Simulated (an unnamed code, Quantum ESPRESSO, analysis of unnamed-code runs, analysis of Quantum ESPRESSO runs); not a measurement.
# Al-H pair in alpha-quartz: local vibrational mode against experiment (Quantum ESPRESSO)

Aim: the local vibrational mode of the Al-H pair in alpha-quartz, to be set beside the measurement. Set-up: PBE, PseudoDojo 0.4.1 SR PBE standard, 36-site cell, PBE lattice, k: the single point 1/4 1/4 1/4, start relaxed with the unnamed code. The model is a cell of 36 host atoms with Al put on another atom's site and H put in between. The frequencies come from force constants among the defect atom and its neighbours, with the masses of the isotopes named. Other potentials or another program check that the number doesn't hang on one set of files.

What was measured. O-H stretch, 1H: 3378 cm⁻¹ at 300 K, by diffuse reflectance FTIR (“Structural evolution of water and hydroxyl groups during thermal, mechanical and chemical treatment of high purity natural quartz”, 2020, pmc:9055915). O-H stretch, 1H: 3313 cm⁻¹ at 300 K, by diffuse reflectance FTIR (“Structural evolution of water and hydroxyl groups during thermal, mechanical and chemical treatment of high purity natural quartz”, 2020, pmc:9055915).

Main program and level: Quantum ESPRESSO 7.5; Quantum ESPRESSO plane-wave DFT, PBE, PseudoDojo 0.4.1 SR PBE standard potentials; relaxation of all atoms of a defect supercell.

## 1. Set-up

The cell holds 37 atoms: 11 Si, 24 O, 1 Al and 1 H. Cell: a = 7.451 Å, b = 7.451 Å, c = 10.040 Å, α = 70.3°, β = 70.3°, γ = 71.4°. It derives from SiO2 (space group P3_221). Nearest the centre at fractional (0.355, 0.472, 0.482): O7 at 0.55 Å, Al24 at 1.35 Å, H37 at 1.37 Å, Si1 at 2.08 Å, O36 at 2.39 Å, O29 at 2.41 Å, O14 at 2.45 Å, O17 at 2.84 Å.

The host's primitive cell comes from a first run (Quantum ESPRESSO plane-wave DFT, PBE, PseudoDojo 0.4.1 SR PBE standard potentials; relaxation of cell and atoms of a defect-free cell): vectors of 5.020, 5.020 and 5.507 Å. That is 13.35 Å³ an atom, 6.2 % over the diffraction cell's volume. The supercell is built on it.

The start below was first relaxed with the unnamed code (plane-wave PAW DFT, PBE; 67 s).

## 2. Relaxation, charge 0

Every later number rests on the structure around the defect, so the atoms are relaxed at the host's lattice first.

The input, pw.in:

```
&CONTROL
  calculation = 'relax'
  prefix = 'pwscf'
  outdir = './tmp'
  pseudo_dir = './pseudo'
  tprnfor = .true.
  disk_io = 'low'
  nstep = 70
  forc_conv_thr = 0.00039
  etot_conv_thr = 0.0001
/
&SYSTEM
  ibrav = 0
  nat = 37
  ntyp = 4
  ecutwfc = 84
  nbnd = 100
  occupations = 'smearing'
  smearing = 'fd'
  degauss = 0.00073499
  nosym = .true.
/
&ELECTRONS
  conv_thr = 4d-08
  electron_maxstep = 100
  mixing_beta = 0.5
/
&IONS
  ion_dynamics = 'bfgs'
/
ATOMIC_SPECIES
Si    28.0850 Si.upf
O     15.9990 O.upf
Al    26.9815 Al.upf
H      1.0080 H.upf
CELL_PARAMETERS angstrom
  -2.5099297812    4.3473259494    5.5067219105
   5.0198595625    0.0000000000    5.5067219105
   5.0198595625    8.6946518988    0.0000000000
ATOMIC_POSITIONS crystal
Si     0.0770889269    0.5692492517    0.4450512424
Si     0.5800665054    0.0822152890    0.2161338369
Si     0.3932797301    0.9229204323    0.0494620903
Si     0.9007176373    0.4268548532    0.2721064092
Si    -0.0104376978   -0.0051771644    0.2644716157
Si     0.5032427615    0.5053078934    0.0035181107
O      0.3109413015    0.4567418753    0.4541653865
O      0.7994769279    0.9688593288    0.2341044361
O      0.4310038433    0.0941679888    0.3785596033
O      0.9491233239    0.5040972354    0.0945644577
O      0.4308505671    0.6871812591    0.0780144020
O      0.9386635650    0.1875616448    0.3225183247
O      0.1615332189    0.0113437790    0.1133204881
O      0.6826299750    0.5265827627    0.3446200514
O      0.0577722820    0.4815798323    0.3257103559
O      0.5176449910    0.9633539406    0.1377073785
O      0.0606617946    0.8026724619    0.3908701612
O      0.5735026463    0.3084331548    0.1243993881
Si     0.1036247324    0.5730667068    0.9401801863
Si     0.5976527187    0.0723001143    0.7136412364
Si     0.3961032878    0.9458173420    0.5469775062
Si     0.9038061787    0.4343495090    0.7824412356
Si    -0.0028980069    0.0082593611    0.7709154191
Al     0.5051528963    0.5071912370    0.5076906038
O      0.3273669143    0.4792922725    0.9551552504
O      0.8238582634    0.9753571279    0.7247091075
O      0.4506844553    0.0288932695    0.8775276723
O      0.9318021104    0.5100030970    0.6051060279
O      0.4053209158    0.7271449529    0.5528459173
O      0.9221971665    0.1982663612    0.8387907307
O      0.1779557379    0.0523667557    0.6282102733
O      0.6860502059    0.5423882947    0.8607795357
O      0.0715335900    0.4934655803    0.8189003918
O      0.5589557419    0.9568632216    0.6169281854
O      0.0683020964    0.8113068769    0.8923751126
O      0.5625815664    0.3036511675    0.6440616380
H      0.3576352269    0.3382548926    0.4152450589
K_POINTS crystal
1
0.25 0.25 0.25 1.0
```

The run is started by

```sh
> OMP_NUM_THREADS=1 mpirun -n 4 pw.x -in pw.in > pw.out
```

The log of the run:

```text
This program is part of the open-source Quantum ESPRESSO suite
     for quantum simulation of materials; please cite
         "P. Giannozzi et al., J. Phys.:Condens. Matter 21 395502 (2009);
         "P. Giannozzi et al., J. Phys.:Condens. Matter 29 465901 (2017);
         "P. Giannozzi et al., J. Chem. Phys. 152 154105 (2020);
          URL
     in publications or presentations arising from this work. More details at

     Subspace diagonalization in iterative solution of the eigenvalue problem:
     a serial algorithm will be used

     --------------------
     sticks:   dense  smooth     PW     G-vecs:    dense   smooth      PW
     Min        1255    1255    323                84327    84327   11034
     Max        1256    1256    324                84329    84329   11036
     Sum        5021    5021   1293               337311   337311   44139

     Using Slab Decomposition

     bravais-lattice index     =            0
     lattice parameter (alat)  =      14.0811  a.u.
     unit-cell volume          =    3243.8705 (a.u.)^3
     number of atoms/cell      =           37
     number of atomic types    =            4
     number of electrons       =       192.00
     number of Kohn-Sham states=          100
     kinetic-energy cutoff     =      84.0000  Ry
     charge density cutoff     =     336.0000  Ry
     scf convergence threshold =      4.0E-08
     mixing beta               =       0.5000
     number of iterations used =            8  plain     mixing
     energy convergence thresh.=      1.0E-04
     force convergence thresh. =      3.9E-04
     Exchange-correlation= PBE
                           (   1   4   3   4   0   0   0)
     nstep                     =           70

     celldm(1)=  14.081056  celldm(2)=   0.000000  celldm(3)=   0.000000
     celldm(4)=   0.000000  celldm(5)=   0.000000  celldm(6)=   0.000000

     crystal axes: (cart. coord. in units of alat)
               a(1) = (  -0.336841   0.583426   0.739021 )
               a(2) = (   0.673682   0.000000   0.739021 )
               a(3) = (   0.673682   1.166852   0.000000 )

     reciprocal axes: (cart. coord. in units 2 pi/alat)
               b(1) = ( -0.742190  0.428503  0.676571 )
               b(2) = (  0.742190 -0.428503  0.676571 )
               b(3) = (  0.371095  0.642755 -0.338285 )

     PseudoPot. # 1 for Si read from file:
     Si.upf
     Pseudo is Norm-conserving + core correction, Zval =  4.0
     Generated using ONCVPSP code by D. R. Hamann
     Using radial grid of 1510 points,  6 beta functions with:
                l(1) =   0
                l(2) =   0
                l(3) =   1
                l(4) =   1
                l(5) =   2
                l(6) =   2

     PseudoPot. # 2 for O  read from file:
     O.upf
     Pseudo is Norm-conserving + core correction, Zval =  6.0
     Generated using ONCVPSP code by D. R. Hamann
     Using radial grid of  936 points,  5 beta functions with:
                l(1) =   0
                l(2) =   0
                l(3) =   1
                l(4) =   1
                l(5) =   2

     PseudoPot. # 3 for Al read from file:
     Al.upf
     Pseudo is Norm-conserving + core correction, Zval =  3.0
     Generated using ONCVPSP code by D. R. Hamann
     Using radial grid of 1876 points,  6 beta functions with:
                l(1) =   0
                l(2) =   0
                l(3) =   1
                l(4) =   1
                l(5) =   2
                l(6) =   2

     PseudoPot. # 4 for H  read from file:
     H.upf
     Pseudo is Norm-conserving, Zval =  1.0
     Generated using ONCVPSP code by D. R. Hamann
     Using radial grid of 1166 points,  3 beta functions with:
                l(1) =   0
                l(2) =   0
                l(3) =   1

     atomic species   valence    mass     pseudopotential
     Si                4.00    28.08500     Si( 1.00)
     O                 6.00    15.99900     O ( 1.00)
     Al                3.00    26.98150     Al( 1.00)
     H                 1.00     1.00800     H ( 1.00)

     No symmetry found

   Cartesian axes

     site n.     atom                  positions (alat units)
         1        Si     tau(   1) = (   0.6573497   0.5642847   0.4776575  )
         2        Si     tau(   2) = (   0.0056023   0.5906222   0.4894401  )
         3        Si     tau(   3) = (   0.5226042   0.2871646   0.9726995  )
         4        Si     tau(   4) = (   0.1674791   0.8430101   0.9811039  )
         5        Si     tau(   5) = (   0.1781980   0.3025096  -0.0115397  )
         6        Si     tau(   6) = (   0.1732742   0.2977101   0.7453401  )
         7        O      tau(   7) = (   0.5089243   0.7113551   0.5673340  )
         8        O      tau(   8) = (   0.5411187   0.7396009   1.3068376  )
         9        O      tau(   9) = (   0.1732884   0.6931820   0.3881130  )
        10        O      tau(  10) = (   0.0836040   0.6640860   1.0739605  )
        11        O      tau(  11) = (   0.3703706   0.3424007   0.8262490  )
        12        O      tau(  12) = (   0.0274513   0.9239720   0.8323041  )
        13        O      tau(  13) = (   0.0295731   0.2264709   0.1277597  )
        14        O      tau(  14) = (   0.3569761   0.8003848   0.8936336  )
        15        O      tau(  15) = (   0.5243971   0.4137617   0.3985925  )
        16        O      tau(  16) = (   0.5674015   0.4626917   1.0944893  )
        17        O      tau(  17) = (   0.7836353   0.4914794   0.6380221  )
        18        O      tau(  18) = (   0.0984123   0.4797521   0.6517691  )
        19        Si     tau(  19) = (   0.9845427   1.1575086   0.5000892  )
        20        Si     tau(  20) = (   0.3281608   1.1814000   0.4951092  )
        21        Si     tau(  21) = (   0.8722457   0.8693389   0.9917075  )
        22        Si     tau(  22) = (   0.5152913   1.4402973   0.9889251  )
        23        Si     tau(  23) = (   0.5258925   0.8978535   0.0039622  )
        24        Al     tau(  24) = (   0.5135517   0.8871192   0.7481436  )
        25        O      tau(  25) = (   0.8560914   1.3055193   0.5961381  )
        26        O      tau(  26) = (   0.8677953   1.3262888   1.3296579  )
        27        O      tau(  27) = (   0.4588307   1.2868861   0.3544180  )
        28        O      tau(  28) = (   0.4373600   1.2497069   1.0655243  )
        29        O      tau(  29) = (   0.7257785   0.8815642   0.8369160  )
        30        O      tau(  30) = (   0.3880131   1.5167786   0.8280461  )
        31        O      tau(  31) = (   0.3985499   0.8368525   0.1702132  )
[...]
Forces acting on atoms (cartesian axes, Ry/au):

     atom    1 type  1   force =     0.00001637    0.00009600    0.00019136
     atom    2 type  1   force =    -0.00034204    0.00001804    0.00010891
     atom    3 type  1   force =     0.00030749    0.00000122   -0.00014869
     atom    4 type  1   force =    -0.00055449    0.00009669    0.00023096
     atom    5 type  1   force =    -0.00006109    0.00008799   -0.00010049
     atom    6 type  1   force =     0.00007252    0.00018967    0.00002064
     atom    7 type  2   force =    -0.00007863    0.00009708    0.00006978
     atom    8 type  2   force =     0.00002375   -0.00006903    0.00011208
     atom    9 type  2   force =    -0.00014662    0.00009871    0.00028502
     atom   10 type  2   force =     0.00010132   -0.00019239    0.00005125
     atom   11 type  2   force =    -0.00005373    0.00001524    0.00017492
     atom   12 type  2   force =    -0.00000713   -0.00000716    0.00003265
     atom   13 type  2   force =    -0.00006148   -0.00012507   -0.00010879
     atom   14 type  2   force =     0.00001549   -0.00005906   -0.00003637
     atom   15 type  2   force =     0.00033307    0.00017161   -0.00004895
     atom   16 type  2   force =     0.00003214    0.00007019   -0.00030720
[...]
Total force =     0.001689     Total SCF correction =     0.000061
     Energy error            =      4.5E-06 Ry
     Gradient error          =      5.5E-04 Ry/Bohr

     number of scf cycles    =  10
     number of bfgs steps    =   9

     energy             old  =    -896.2350511598 Ry
     energy             new  =    -896.2350556744 Ry

     CASE: energy            _new < energy            _old

     new trust radius        =       0.0016190987 bohr
     new conv_thr            =       0.0000000004 Ry

ATOMIC_POSITIONS (crystal)
Si               0.0769855633        0.5694014711        0.4451480837
Si               0.5797383517        0.0823921550        0.2162676493
Si               0.3936894623        0.9227770760        0.0494981181
Si               0.9009107764        0.4265843873        0.2723211289
Si              -0.0103272588       -0.0051401583        0.2641420825
Si               0.5032079894        0.5052959440        0.0034594422
O                0.3109354916        0.4573340287        0.4537953849
O                0.7992875022        0.9699980826        0.2338001906
O                0.4313948620        0.0938311178        0.3787927400
O                0.9497899604        0.5044351165        0.0950214899
O                0.4317673988        0.6872712456        0.0775154031
O                0.9394615482        0.1875305705        0.3218488238
O                0.1620622146        0.0103703606        0.1134982460
O                0.6828110803        0.5256151081        0.3448411593
O                0.0572964639        0.4810199896        0.3265267905
O                0.5173917785        0.9637274500        0.1378177954
[...]
NEW-OLD atomic charge density approx. for the potential

     Self-consistent Calculation

     iteration #  1     ecut=    84.00 Ry     beta= 0.50
     Davidson diagonalization with overlap
     ethr =  1.00E-06,  avg # of iterations =  3.0

     Threshold (ethr) on eigenvalues was too large:
     Diagonalizing with lowered threshold

     Davidson diagonalization with overlap
     ethr =  8.48E-10,  avg # of iterations =  4.0

     total energy              =    -896.23505822 Ry
     estimated scf accuracy    <       0.00000385 Ry

     iteration #  2     ecut=    84.00 Ry     beta= 0.50
     Davidson diagonalization with overlap
     ethr =  2.00E-09,  avg # of iterations =  2.0

     total energy              =    -896.23505844 Ry
     estimated scf accuracy    <       0.00000041 Ry

     iteration #  3     ecut=    84.00 Ry     beta= 0.50
     Davidson diagonalization with overlap
     ethr =  2.14E-10,  avg # of iterations =  2.0

     total energy              =    -896.23505849 Ry
     estimated scf accuracy    <       0.00000003 Ry

     iteration #  4     ecut=    84.00 Ry     beta= 0.50
     Davidson diagonalization with overlap
     ethr =  1.37E-11,  avg # of iterations =  2.0

     total energy              =    -896.23505850 Ry
     estimated scf accuracy    <          3.9E-09 Ry

     iteration #  5     ecut=    84.00 Ry     beta= 0.50
     Davidson diagonalization with overlap
     ethr =  2.05E-12,  avg # of iterations =  2.0

     End of self-consistent calculation

          k = 0.0928 0.1607 0.2537 ( 42176 PWs)   bands (ev):

   -17.6131 -16.9978 -16.7248 -16.6034 -16.4363 -16.4104 -16.3443 -16.1081
   -15.8120 -15.6772 -15.5726 -15.4861 -15.3182 -15.2566 -15.2075 -15.1845
   -15.1638 -15.1489 -15.0999 -14.9856 -14.9536 -14.5543 -14.2687 -14.1260
    -6.8045  -6.5856  -6.2614  -6.0055  -5.4537  -5.1308  -4.9437  -4.7166
    -4.5814  -4.3725  -4.0741  -3.7920  -3.4878  -3.4024  -3.3128  -3.2965
    -3.2016  -3.0920  -2.9636  -2.8874  -2.8114  -2.6023  -2.3478  -1.9133
    -1.8282  -1.1279  -1.0569  -1.0042  -0.9344  -0.8687  -0.7999  -0.7030
    -0.6801  -0.6225  -0.5190  -0.4276  -0.3122  -0.2090  -0.1329  -0.0581
    -0.0189   0.0765   0.1119   0.2247   0.2698   0.3256   0.4123   0.4478
     0.5345   0.6236   0.6345   0.6643   0.7350   0.7930   0.8778   0.9544
     0.9752   1.0830   1.1894   1.2947   1.3865   1.4131   1.4771   1.5273
     1.5856   1.6718   1.7252   1.8290   1.9267   1.9864   2.0986   2.2467
     8.1283   9.8734  10.2295  10.3673

     the Fermi energy is     3.4222 ev

!    total energy              =    -896.23505850 Ry
     estimated scf accuracy    <          1.3E-10 Ry
     smearing contrib. (-TS)   =       0.00000000 Ry
     internal energy E=F+TS    =    -896.23505850 Ry

     The total energy is F=E-TS. E is the sum of the following terms:
     one-electron contribution =    -439.59926435 Ry
     hartree contribution      =     321.05684369 Ry
     xc contribution           =    -242.05847758 Ry
     ewald contribution        =    -535.63416026 Ry

     convergence has been achieved in   5 iterations

     Forces acting on atoms (cartesian axes, Ry/au):

[...]
atom   30 type  2   force =     0.00014941    0.00002271    0.00007795
     atom   31 type  2   force =     0.00020210   -0.00012370   -0.00004998
     atom   32 type  2   force =     0.00001831    0.00011644    0.00007795
     atom   33 type  2   force =    -0.00003680   -0.00000530   -0.00009524
     atom   34 type  2   force =     0.00000921   -0.00003999   -0.00021213
     atom   35 type  2   force =    -0.00001248    0.00003649   -0.00012476
     atom   36 type  2   force =     0.00009752    0.00000900   -0.00010076
     atom   37 type  4   force =    -0.00008631   -0.00029052   -0.00009519

     Total force =     0.001218     Total SCF correction =     0.000031
     Energy error            =      2.8E-06 Ry
     Gradient error          =      3.4E-04 Ry/Bohr

     bfgs converged in  11 scf cycles and  10 bfgs steps
     (criteria: energy <  1.0E-04 Ry, force <  3.9E-04 Ry/Bohr)

     End of BFGS Geometry Optimization

     Final energy             =    -896.2350584961 Ry

     File ./tmp/pwscf.bfgs deleted, as requested
Begin final coordinates

ATOMIC_POSITIONS (crystal)
[...]
O                0.9231059346        0.1981354928        0.8381395405
O                0.1781506441        0.0513796862        0.6281442034
O                0.6862496436        0.5411155618        0.8610136275
O                0.0709545192        0.4931895646        0.8197819581
O                0.5583184468        0.9569888083        0.6173527644
O                0.0675960102        0.8113456332        0.8920051184
O                0.5614933384        0.3036381351        0.6438736624
H                0.3574408442        0.3390695503        0.4153839686
End final coordinates

=------------------------------------------------------------------------------=
   JOB DONE.
=------------------------------------------------------------------------------=
```

[end of part 1 of 2]

[Logs are printed without paths, hosts, clocks, repeated set-up lines and the standing remarks that a program may print on its own settings, such as how far it seeks lower states.]

[Hosts, paths, dates, database ids (printed as entryN), source tags and the programs' standing remarks are cut or masked in the printed files.]

[For some hosts the program warned that the k-mesh of the response run may be too coarse for force constants and the static dielectric constant; such warnings are not shown here.]
